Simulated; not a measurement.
# LaNiC2 (Amm2): band structure with PBEsol

Aim: the band structure of LaNiC2 with PBEsol.

All numbers are computed with an electronic-structure code; they aren't measurements. Logs are shortened: lines on timing, memory, paths and dates and some standing lists are left out, and cuts for length are marked.

### Step 1. The crystal as given

Symmetry: Amm2, No. 38, orthorhombic system. The conventional cell has a = 3.997 Å, b = 4.539 Å, c = 6.119 Å, α = 90.00°, β = 90.00°, γ = 90.00°. La (site symmetry mm2) is surrounded by 8 C at 2.80 to 2.83 Å and 6 Ni at 3.10 to 3.11 Å. Around Ni (site symmetry mm2) lie 4 C at 1.97 to 2.02 Å. C (site symmetry m) has 1 C at 1.36 Å as nearest neighbours.

The cell is a database's computed one.

### Step 2. Band structure, PBEsol, collinear spin, ferromagnetic start

File input.yaml:

```yaml
crystal:
  lattice:
    - [3.99680262, 0.0, 0.0]
    - [0.0, 2.26940313, 3.0597332]
    - [0.0, -2.26940313, 3.0597332]
  atoms:
    - { symbol: La, position: [0.0, 0.00053969, 0.00053969] }
    - { symbol: Ni, position: [0.5, 0.61157844, 0.61157844], spin: 1.0 }
    - { symbol: C, position: [0.5, 0.15180245, 0.45107842] }
    - { symbol: C, position: [0.5, 0.45107842, 0.15180245] }
hamiltonian:
  xc: pbesol
  pseudopotentials: { kind: paw }
magnetization:
  spin_polarized: true
kpoints:
  mp_grid: { grid: [7, 7, 7] }
  band_path:
    path:
      - [[0.0, 0.0, 0.0], [0.0, 0.3875296032, -0.3875296032], [0.0, 0.0, -0.5], [-0.5, 0.0, -0.5], [-0.5, 0.3875296032, -0.3875296032], [-0.5, 0.0, 0.0], [0.0, 0.0, 0.0], [0.0, -0.5, -0.5], [0.0, -0.3875296032, -0.6124703968], [-0.5, -0.3875296032, -0.6124703968], [-0.5, -0.5, -0.5], [0.0, -0.5, -0.5]]
      - [[-0.5, 0.0, 0.0], [-0.5, -0.5, -0.5]]
    npoints: 14
scf:
  occupations: { method: fermi_dirac, width: 0.05 }
  n_extra_bands: 10
output:
  forces: true
  stress: true
  eigenvalues: true
  fatbands: true
```

Potentials or basis: built-in PAW.

Run with:

```bash
$ dft run input.yaml --threads 2 --pin off --max-ram 5632MiB --backend cpu --events-out ev --progress --plain --runs-dir out
```

What it wrote:

```text
Warning: RAYON_NUM_THREADS=2 ignored (pool sized by the plan → 2); use --threads N
La: projections on atomic orbitals take those of the free atom [Kr 4d10] 4f0 5s2 5p6 5d1 6s2, of charge +0.00 (hamiltonian.pseudopotentials.projection_atoms); the dataset's partial waves leave at most 1.9e-5 of an orbital's norm unspanned inside its sphere
scf.n_extra_bands = 10 over 19 filled bands (N_el = 37.0): the run solves 29 bands
Engine: dft, aarch64-unknown-linux-gnu
Pseudopotentials: kind: paw
Pseudopotential: La, paw, valence charge 11, recommended cutoff 420 eV (normal), La.paw
Pseudopotential: Ni, paw, valence charge 18, recommended cutoff 420 eV (normal), Ni.paw
Pseudopotential: C, paw, valence charge 4, recommended cutoff 420 eV (normal), C.paw
Functional definition: PBEsol
  exchange = pbesol_x
  correlation = pbesol_c
Crystal: 4 atoms, lattice volume = 55.506 Å³
Basis set: ecut = 420 eV, 1109 PW (Γ), exchange–correlation on 54×54×54 points (8 copies of the dense FFT grid, shifted against one another)
Bands: 29, of which v1, the nominal top of the filled ones, is band 19 counted from 1 (18 counted from 0)
Symmetry: 4 space group operations
Space group: Amm2 (ITA 38), of the structure as read, at distance tolerance 3.8e-5 Å
Magnetic group: BNS 38.187 (UNI 285), of the structure as read, at distance tolerance 3.8e-5 Å
k-points: 64 of 343 (time reversal used)
Non-local potential: La, projectors of the file, l = 0: 3, l = 1: 2, l = 2: 2, l = 3: 3
Non-local potential: Ni, projectors of the file, l = 0: 3, l = 1: 2, l = 2: 3, l = 3: 1
Non-local potential: C, projectors of the file, l = 0: 2, l = 1: 2, l = 2: 1
PAW form: soft (Blöchl's): semilocal exchange-correlation on the pseudo side does not see the compensation charge
PAW frozen core: La, regenerated for the run's functional, and the local potential with it (the file was generated under x = pbe(κ = 0.804, μ = 0.2195149727645171), c = pbe(β = 0.06672455060314922))
PAW frozen core: Ni, regenerated for the run's functional, and the local potential with it (the file was generated under x = pbe(κ = 0.804, μ = 0.2195149727645171), c = pbe(β = 0.06672455060314922))
PAW frozen core: C, regenerated for the run's functional, and the local potential with it (the file was generated under x = pbe(κ = 0.804, μ = 0.2195149727645171), c = pbe(β = 0.06672455060314922))
PAW one-centre angular grid: La, 590 points (default); XC on 64 Gauss nodes
PAW one-centre angular grid: Ni, 590 points (default); XC on 64 Gauss nodes
PAW one-centre angular grid: C, 110 points (default); XC on 64 Gauss nodes
[... 23 lines left out ...]
NSCF: frozen V_eff on 170 k-points
SCF converged after 13 iterations
Magnetization: 0.0000 μB (18.5000 up, 18.5000 down)
Absolute magnetization: 0.0000 μB (∫|ρ↑−ρ↓|, with the PAW one-centre terms)
Spin contamination: 0.0000 ħ² per cell (⟨S²⟩ above its minimum at these occupations)
Per-site moments (μB) at R_I (Å): [(3.0721356925739604e-7, 1.1554026693572625), (7.107710269303229e-7, 0.8123968862961206), (7.229947597910892e-9, 0.5603217040177236), (7.229947503408565e-9, 0.5603217040177236)]
Free energy (F): -12460.779793 eV
Harris-Foulkes:  -12460.779793 eV  (|F-HF|=2.77e-9)
Internal energy: -12460.761955 eV  (E = F + TS)
E sigma→0 (E₀):  -12460.770874 eV
Entropy (-TS):   -0.017838 eV (-4.459 meV/atom)
Fermi energy:    13.638661 eV
--- Per-component energies (eV) ---
  E_band       = -349.970175
  E_kinetic    = 651.824988
  E_local      = -5274.751503  (includes V_loc(G=0)·N_el)
  E_nonlocal   = 785.723555
  E_hartree    = 2230.858805
  E_xc         = -318.947020
  E_vxc        = -376.180714  (∫ρ·V_xc dr)
  E_paw        = -7112.155963  (= ΣΔE_a)
  E_vpaw       = -598.309536  (= ΣTr[D̂ρ^β])
  E_aug_tail   = 0.000466  (compensation charges beyond the density's cutoff)
  E_ewald      = -3423.724282
  E_core_change = 0.408999  (= ΣΔE_core)
  E_smearing   = -0.017838  (= −TS)
  E_closure    = -0.000000  (closes the sum)
  Σ components = -12460.779793   (vs F -12460.779793, Δ=0.00e0)
--- Forces (eV/Å), atoms counted from 1 ---
  atom   1  La     0.00000000     0.00000000    -0.01379166
  atom   2  Ni     0.00000000     0.00000000     0.04416110
  atom   3  C      0.00000000    -0.23489781    -0.01517990
  atom   4  C      0.00000000     0.23489781    -0.01517990
  max |Σ_I F_I| component: 9.64e-6 eV/Å
--- Stress (GPa, compression-positive) ---
       -3.721477       0.000000       0.000000
        0.000000      -2.669277       0.000000
        0.000000       0.000000      -4.605146
  P = ⅓ Tr σ = -3.6653 GPa (-36.653 kbar)
--- Band table (eV; the first three rows and the last of 128) ---
  k-point 0 ↑: bands = ["-89.9075", "-50.5701", "-50.5605", "-50.2212", "-18.7848", "-2.5426", "-2.4171", "-2.3063", "-1.5135", "5.8001", "7.4167", "8.6610", "9.7866", "10.3844", "11.0463", "11.3858", "11.9351", "12.6415", "13.9311", "14.1310", "14.5451", "15.6489", "16.0391", "16.1366", "16.2068", "16.2950", "16.5563", "16.7567", "17.0169"]
  k-point 1 ↑: bands = ["-89.9075", "-50.5701", "-50.5605", "-50.2212", "-18.7713", "-2.7432", "-2.5163", "-2.2846", "-1.2788", "5.6240", "7.4984", "8.9012", "9.5410", "10.5416", "11.0858", "11.3870", "11.5634", "12.4322", "13.9330", "14.4999", "14.5868", "15.7160", "16.0425", "16.0484", "16.2071", "16.2941", "16.6995", "16.9560", "16.9798"]
  k-point 2 ↑: bands = ["-89.9075", "-50.5702", "-50.5606", "-50.2211", "-18.7408", "-3.2327", "-2.4560", "-2.2706", "-0.9416", "5.2743", "7.7587", "9.0482", "9.2356", "10.8002", "10.8923", "11.1357", "11.4497", "12.2784", "13.8587", "14.5381", "15.1368", "15.8240", "16.0430", "16.0688", "16.2592", "16.2751", "16.7102", "16.8557", "17.3942"]
  k-point 63 ↓: bands = ["-89.9075", "-50.5703", "-50.5609", "-50.2213", "-18.6246", "-3.0536", "-2.9439", "-2.6686", "-1.2326", "5.4517", "7.0767", "8.7687", "9.2431", "10.4129", "10.9595", "11.4690", "11.5710", "12.1069", "13.5645", "15.3080", "15.8329", "15.9025", "15.9293", "15.9965", "16.0650", "16.2665", "16.9901", "18.2595", "19.0202"]
```

It took 47 s on 2 threads of Arm Neoverse V2, shared host; peak memory 0.51 GiB.

What came out:

* Free energy: -12460.7798 eV
* Pressure: -3.7 GPa
* Largest force: 0.235 eV/Å
* Band gap on the k mesh: none (metal or under the smearing width)
* Net moment: 0.00 μB per cell
* Absolute moment: 0.00 μB per cell

Forces in eV/Å, atoms in the order of the input:
```
La   0.000  0.000 -0.014
Ni   0.000  0.000  0.044
C    0.000 -0.235 -0.015
C    0.000  0.235 -0.015
```

Levels at the corners of the path, in eV from the Fermi level:
Spin up:
```csv
point,band 15,band 16,band 17,band 18,band 19,band 20,band 21,band 22
Γ,-2.59,-2.25,-1.70,-1.00,0.29,0.49,0.91,2.01
X,-2.94,-2.62,-2.30,-1.22,0.19,1.45,1.93,2.05
S,-2.54,-2.52,-2.01,-1.33,0.11,0.70,2.08,2.16
R,-2.44,-2.06,-1.74,-1.35,-0.60,1.64,1.82,2.28
A,-2.75,-2.29,-1.99,-1.65,0.10,1.62,2.18,2.26
Z,-2.47,-2.22,-1.95,-0.77,-0.51,0.03,0.91,2.09
Γ,-2.59,-2.25,-1.70,-1.00,0.29,0.49,0.91,2.01
Y,-3.26,-3.02,-2.08,-1.20,1.24,1.29,1.75,2.13
X1,-2.94,-2.62,-2.30,-1.22,0.19,1.45,1.93,2.05
A1,-2.75,-2.29,-1.99,-1.65,0.10,1.62,2.18,2.26
T,-2.61,-2.07,-1.97,-1.58,-0.22,1.72,2.20,2.27
Y,-3.26,-3.02,-2.08,-1.20,1.24,1.29,1.75,2.13
Z,-2.47,-2.22,-1.95,-0.77,-0.51,0.03,0.91,2.09
T,-2.61,-2.07,-1.97,-1.58,-0.22,1.72,2.20,2.27
```
Spin down:
```csv
point,band 16,band 17,band 18,band 19,band 20,band 21
Γ,-2.25,-1.70,-1.00,0.29,0.49,0.91
X,-2.62,-2.30,-1.22,0.19,1.45,1.93
S,-2.52,-2.01,-1.33,0.11,0.70,2.08
R,-2.06,-1.74,-1.35,-0.60,1.64,1.82
A,-2.29,-1.99,-1.65,0.10,1.62,2.18
Z,-2.22,-1.95,-0.77,-0.51,0.03,0.91
Γ,-2.25,-1.70,-1.00,0.29,0.49,0.91
Y,-3.02,-2.08,-1.20,1.24,1.29,1.75
X1,-2.62,-2.30,-1.22,0.19,1.45,1.93
A1,-2.29,-1.99,-1.65,0.10,1.62,2.18
T,-2.07,-1.97,-1.58,-0.22,1.72,2.20
Y,-3.02,-2.08,-1.20,1.24,1.29,1.75
Z,-2.22,-1.95,-0.77,-0.51,0.03,0.91
T,-2.07,-1.97,-1.58,-0.22,1.72,2.20
```

Caveat: spin-orbit coupling is left out, which moves the levels of the heavy elements; the PAW data sets come from PBE, with cores solved anew for the run's functional, which leaves a small shift of forces and pressure; the starting moments weren't kept.

### Step 3. For comparison

An earlier run on the cell as given: functional PBEsol; potentials or basis built-in PAW; cutoff 420 eV (not typed: the program's choice for these potentials); k mesh 7 × 7 × 7; occupations fermi-dirac, width 0.05 eV; collinear spin, ferromagnetic start; starting moments [0.0, 1.0, 0.0, 0.0] μB.

- Pressure: -3.7 GPa
- Largest force: 0.235 eV/Å
- Band gap on the k mesh: none (metal or under the smearing width)
- Net moment: 0.00 μB per cell
- Absolute moment: 0.00 μB per cell
